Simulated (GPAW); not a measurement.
# NaCl (Fm-3m) in GPAW: equation of state

How stiff is NaCl in PBE, and what volume does it want? The cell is scaled to several volumes.

All numbers are computed with GPAW 26.7.0; they aren't measurements. Logs are shortened: lines on timing, memory, paths and dates and some standing lists are left out, and cuts for length are marked. The log counts tension as positive stress, the text compression.

## (1) Starting point

Symmetry: Fm-3m, No. 225, cubic system. The conventional cell has a = 5.588 Å, b = 5.588 Å, c = 5.588 Å, α = 90.00°, β = 90.00°, γ = 90.00°. Cl (site symmetry m-3m) is surrounded by 6 Na at 2.79 Å. Around Na (site symmetry m-3m) lie 6 Cl at 2.79 Å.

The cell is a database's computed one.

## (2) Equation of state, PBE

The input, run.py:

```python
from ase import Atoms
from ase.eos import EquationOfState
from ase.io import Trajectory
from ase.units import GPa
from gpaw import GPAW, PW

atoms = Atoms(['Cl', 'Na'],
              cell=[[0.0, 2.7940632177, 2.7940632177],
                    [2.7940632177, 0.0, 2.7940632177],
                    [2.7940632177, 2.7940632177, 0.0]],
              scaled_positions=[[0.5, 0.5, 0.5],
                                [0.0, 0.0, 0.0]],
              pbc=True)

traj = Trajectory('eos.traj', 'w')
volumes, energies = [], []
for x in [0.94, 0.96, 0.98, 1.0, 1.02, 1.04, 1.06]:
    a = atoms.copy()
    a.set_cell(atoms.cell * x**(1 / 3), scale_atoms=True)
    calc = GPAW(mode=PW(800),
                xc='PBE',
                kpts={'size': (8, 8, 8), 'gamma': True},
                occupations={'name': 'fermi-dirac', 'width': 0.05},
                nbands=15,
                convergence={'density': 1e-05, 'energy': 1e-05},
                maxiter=150,
                txt=f'eos-{x:.2f}.txt')
    a.calc = calc
    energies.append(a.get_potential_energy(force_consistent=True))
    volumes.append(a.get_volume())
    p = -a.get_stress()[:3].mean() / GPa
    calc.write(f'eos-{x:.2f}.gpw')
    traj.write(a)
    print(f'{x:.2f} {volumes[-1]:10.4f} A^3 {energies[-1]:14.6f} eV {p:9.3f} GPa', flush=True)

v0, e0, B = EquationOfState(volumes, energies, eos='birchmurnaghan').fit()
print(f'V0 = {v0:.4f} A^3, E0 = {e0:.6f} eV, B0 = {B / GPa:.2f} GPa')
```

Potentials or basis: GPAW PAW data sets (gpaw-data 1.2.1), pw.

Command:

```sh
$ OMP_NUM_THREADS=1 python run.py
```

What it wrote:

```text
__  _  _
 | _ |_)|_||  |
 |__||  | ||/\| - 26.7.0

Input parameters:
  mode=PW(ecut=800.0),
  convergence={'density': 1e-05, 'energy': 1e-05},
  kpts=MonkhorstPack(size=(8, 8, 8), gamma=True),
  maxiter=150,
  nbands=15,
  occupations=Occupations(name='fermi-dirac', width=0.05),
  xc=XC(name='PBE')

Diagonalizing LCAO Hamiltonian
Converting LCAO to pw mode

                Cl

       Na

Atoms  # Å, Bohr magnetons
|   | symbol |        x |        y |        z |    initial magnetic moments |
|---|--------|----------|----------|----------|-----------------------------|
| 0 |     Cl | 2.737026 | 2.737026 | 2.737026 | ( 0.0000,  0.0000,  0.0000) |
| 1 |     Na | 0.000000 | 0.000000 | 0.000000 | ( 0.0000,  0.0000,  0.0000) |

Unit cell  # Å
| periodic |        x |        y |        z |  lengths |    angles |
|----------|----------|----------|----------|----------|-----------|
|      yes | 0.000000 | 2.737026 | 2.737026 | 3.870739 | 60.000000 |
|      yes | 2.737026 | 0.000000 | 2.737026 | 3.870739 | 60.000000 |
|      yes | 2.737026 | 2.737026 | 0.000000 | 3.870739 | 60.000000 |

Number of symmetries: 48
Symmetry operations  # r_c * U_cc + t_c -> r_c
|    | kind |            matrix            |
|----|------|------------------------------|
|  0 |  σ   |  1, 0, 0,  1, 0,-1,  1,-1, 0 |
|  1 |  C2  |  1, 0, 0,  1,-1, 0,  1, 0,-1 |
|  2 |  E   |  1, 0, 0,  0, 1, 0,  0, 0, 1 |
|  3 |  σ   |  1, 0, 0,  0, 0, 1,  0, 1, 0 |
|  4 |  C4  |  1, 0,-1,  1, 0, 0,  1,-1, 0 |
|  5 |  S6  |  1, 0,-1,  1,-1, 0,  1, 0, 0 |
|  6 |  σ   |  1, 0,-1,  0, 1,-1,  0, 0,-1 |
|  7 |  C3  |  1, 0,-1,  0, 0,-1,  0, 1,-1 |
|  8 |  S6  |  1,-1, 0,  1, 0, 0,  1, 0,-1 |
|  9 |  C4  |  1,-1, 0,  1, 0,-1,  1, 0, 0 |
| 10 |  C3  |  1,-1, 0,  0,-1, 1,  0,-1, 0 |
| 11 |  σ   |  1,-1, 0,  0,-1, 0,  0,-1, 1 |
| 12 |  σ   |  0, 1, 0,  1, 0, 0,  0, 0, 1 |
| 13 |  C4  |  0, 1, 0,  0, 1,-1, -1, 1, 0 |
| 14 |  C3  |  0, 1, 0,  0, 0, 1,  1, 0, 0 |
| 15 |  S6  |  0, 1, 0, -1, 1, 0,  0, 1,-1 |
| 16 |  C2  |  0, 1,-1,  1, 0,-1,  0, 0,-1 |
| 17 |  σ   |  0, 1,-1,  0, 1, 0, -1, 1, 0 |
| 18 |  S4  |  0, 1,-1,  0, 0,-1,  1, 0,-1 |
| 19 |  C4  |  0, 1,-1, -1, 1, 0,  0, 1, 0 |
| 20 |  C3  |  0, 0, 1,  1, 0, 0,  0, 1, 0 |
| 21 |  σ   |  0, 0, 1,  0, 1, 0,  1, 0, 0 |
| 22 |  S6  |  0, 0, 1,  0,-1, 1, -1, 0, 1 |
| 23 |  C4  |  0, 0, 1, -1, 0, 1,  0,-1, 1 |
| 24 |  S4  |  0, 0,-1,  1, 0,-1,  0, 1,-1 |
| 25 |  C3  |  0, 0,-1,  0, 1,-1,  1, 0,-1 |
| 26 |  C2  |  0, 0,-1,  0,-1, 0, -1, 0, 0 |
| 27 |  S6  |  0, 0,-1, -1, 0, 0,  0,-1, 0 |
| 28 |  S4  |  0,-1, 1,  1,-1, 0,  0,-1, 0 |
| 29 |  C4  |  0,-1, 1,  0, 0, 1, -1, 0, 1 |
| 30 |  C2  |  0,-1, 1,  0,-1, 0,  1,-1, 0 |
| 31 |  σ   |  0,-1, 1, -1, 0, 1,  0, 0, 1 |
| 32 |  C3  |  0,-1, 0,  1,-1, 0,  0,-1, 1 |
| 33 |  S6  |  0,-1, 0,  0, 0,-1, -1, 0, 0 |
| 34 |  S4  |  0,-1, 0,  0,-1, 1,  1,-1, 0 |
| 35 |  C2  |  0,-1, 0, -1, 0, 0,  0, 0,-1 |
| 36 |  C2  | -1, 1, 0,  0, 1, 0,  0, 1,-1 |
| 37 |  S6  | -1, 1, 0,  0, 1,-1,  0, 1, 0 |
| 38 |  S4  | -1, 1, 0, -1, 0, 1, -1, 0, 0 |
| 39 |  C3  | -1, 1, 0, -1, 0, 0, -1, 0, 1 |
| 40 |  S6  | -1, 0, 1,  0, 0, 1,  0,-1, 1 |
| 41 |  C2  | -1, 0, 1,  0,-1, 1,  0, 0, 1 |
| 42 |  C3  | -1, 0, 1, -1, 1, 0, -1, 0, 0 |
| 43 |  S4  | -1, 0, 1, -1, 0, 0, -1, 1, 0 |
| 44 |  C2  | -1, 0, 0,  0, 0,-1,  0,-1, 0 |
| 45 |  i   | -1, 0, 0,  0,-1, 0,  0, 0,-1 |
| 46 |  σ   | -1, 0, 0, -1, 1, 0, -1, 0, 1 |
| 47 |  C2  | -1, 0, 0, -1, 0, 1, -1, 1, 0 |

BZ-sampling:
  Number of BZ points: 512
  Number of IBZ points: 29

  Monkhorst-Pack size: [8, 8, 8]
  Monkhorst-Pack shift: [0.0625, 0.0625, 0.0625]

K-points  # in reciprocal-cell coordinates
|     |                                coordinates |     weight |
|-----|--------------------------------------------|------------|
|   0 | (  0.00000000,   0.00000000,   0.00000000) | 0.00195312 |
|   1 | (  0.12500000,   0.12500000,   0.00000000) | 0.01171875 |
|   2 | (  0.12500000,   0.12500000,   0.12500000) | 0.01562500 |
|   3 | (  0.25000000,   0.12500000,   0.12500000) | 0.02343750 |
|   4 | (  0.25000000,   0.25000000,   0.00000000) | 0.01171875 |
|   5 | (  0.25000000,   0.25000000,   0.12500000) | 0.04687500 |
|   6 | (  0.25000000,   0.25000000,   0.25000000) | 0.01562500 |
|   7 | (  0.37500000,   0.25000000,  -0.37500000) | 0.04687500 |
|   8 | (  0.37500000,   0.25000000,   0.12500000) | 0.04687500 |
|   9 | (  0.37500000,   0.25000000,   0.25000000) | 0.04687500 |
| ... |                                            |            |
|  28 | (  0.50000000,   0.50000000,   0.50000000) | 0.00781250 |

Plane wave coefficients: 2148
Cutoff: 800.0 eV

Spin-components: 1 (collinear spins)
Bands:           15
Projectors:      10
Spin-degeneracy: 2
Datatype:        complex128

Parallelization:
  kpt:    1
  domain: 1
  band:   1

Density:
  Valence electrons: 14.0
  Components: 1
  Grid points: [27 27 27]
  Charge: 0.0  # |e|

Potential:
  Grid points: [27 27 27]

species:
  Cl:
    name:    Chlorine
    Z:       17.0
    valence: 7
    core:    10
    charge:  0.0  # [|e|]
    compensation charges:
      type: gauss
      rc: 0.25  # [Å]
      lmax: 2
    cutoffs:
      filter: 1.40  # [Å]
      core: 1.49  # [Å]
    projectors
    | kind |    occ | energy [eV] | rcut [Å] |
    |------|--------|-------------|----------|
    |   3s |  2.000 |     -20.689 |    0.794 |
    |   3p |  5.000 |      -8.594 |    0.794 |
    |    s |        |       6.523 |    0.794 |
    |    p |        |      18.617 |    0.794 |
    |    d |        |       0.000 |    0.794 |

    Using partial waves for Cl as LCAO basis

  Na:
    name:    Sodium
    Z:       11.0
    valence: 7
    core:    4
    charge:  0.0  # [|e|]
    compensation charges:
      type: gauss
      rc: 0.37  # [Å]
      lmax: 2
    cutoffs:
      filter: 2.17  # [Å]
      core: 2.59  # [Å]
    projectors
    | kind |    occ | energy [eV] | rcut [Å] |
    |------|--------|-------------|----------|
    |   3s |  1.000 |      -2.744 |    1.201 |
    |   2p |  6.000 |     -28.672 |    1.217 |
    |   3p |  0.000 |      -0.743 |    1.217 |
    |    s |        |      24.468 |    1.201 |
    |    d |        |       0.000 |    1.238 |

    Using partial waves for Na as LCAO basis

Reference energy: -16973.559893  # eV

eigensolver:
  PPCG
  Converge bands: occupied
  niter=2

density mixing:
  MSR1-Mixer
  Pratt-step length: 0.05
  Maximum mixing coefficient: 0.75
  Old densities: 10
  SVD Regularization: 0.005
  Good broyden scale: 1.0
  Trust region scale: 1.0
  Backstep threshold: 4.0
  History deletion threshold: 6.0
  Fourier metric: weight=20.0, sigma=0.015

occupation numbers:
  Fermi-Dirac:
    width: 0.0500  # eV

poisson solver:
  ecut: 6400.0  # eV

xc functional:
  name: PBE with 2 nearest neighbor stencil

convergence criteria:
[... 6 lines left out ...]
|iter     | |      energy | eigst |  dens |
|---------|-|-------------|-------|-------|
|iter:   1| |   -6.781421 | -0.68 |       |
|iter:   2| |   -6.766920 | -2.94 | -1.34 |
|iter:   3| |   -6.717380 | -2.27 | -1.38 |
|iter:   4| |   -6.722507 | -3.99 | -1.87 |
|iter:   5| |   -6.723730 | -4.42 | -2.31 |
|iter:   6| |   -6.723750 | -5.94 | -3.36 |
|iter:   7| |   -6.723755c| -6.74 | -3.73 |
|iter:   8| |   -6.723755c| -7.49c| -5.01c|

Converged in 8 steps
Energy contributions relative to reference atoms: (reference = -16973.559893)

Energy contributions:
  Kinetic:          11.076039
  Coulomb:         -10.453383
  Zero:              0.035797
  External:          0.000000
  Xc:               -7.382209
  Entropy:          -0.000000
  Spinorbit:         0.000000
  ----------------------------
  Free energy:      -6.723755
  Extrapolated:     -6.723755

dipole moment: (-5.102322, -5.102322, -5.102322)  # |e|*Ang

Fermi level: 2.279
Eigenvalues  # (at kpt = [0.000, 0.000, 0.000])
| band index |      eig [eV] | occ [0-2] |
|------------|---------------|-----------|
|          0 |       -20.599 |     2.000 |
|          1 |       -20.599 |     2.000 |
|          2 |       -20.599 |     2.000 |
|          3 |       -12.835 |     2.000 |
|          4 |         0.045 |     2.000 |
|          5 |         0.045 |     2.000 |
|          6 |         0.045 |     2.000 |
|          7 |         5.529 |     0.000 |
|          8 |        11.155 |     0.000 |
|          9 |        11.155 |     0.000 |
|         10 |        11.155 |     0.000 |
|         11 |        13.328 |     0.000 |
|         12 |        13.328 |     0.000 |
|         13 |        15.310 |     0.000 |
|         14 |        18.176 |     0.000 |

Gap: 5.484 eV
Transition (v -> c):
  (s=0, k=0, n=6, [0.00, 0.00, 0.00]) -> (s=0, k=0, n=7, [0.00, 0.00, 0.00])
No difference between direct/indirect transitions

Stress tensor  # eV/Ang^3
|         x |         y |         z |
|-----------|-----------|-----------|
| -0.022996 |  0.000000 |  0.000000 |
|  0.000000 | -0.022996 |  0.000000 |
|  0.000000 |  0.000000 | -0.022996 |

# Writing to eos-0.94.gpw (mode='')
```

Wall time 1.9 min (1 thread of Arm Neoverse V2, shared host); peak memory 0.3 GiB.

Results:

* Equilibrium volume: 23.10 Å³/atom (rough: see the caveat)
* Bulk modulus: 23 GPa (rough)

Energy against volume, from the lowest point:
```tsv
volume (Å³/atom)	energy (meV/atom)
20.504	26.81
20.940	17.83
21.376	10.92
21.813	5.87
22.249	2.47
22.685	0.56
23.121	0.00
```

Caveat: the minimum lies near or beyond the end of the volumes run.
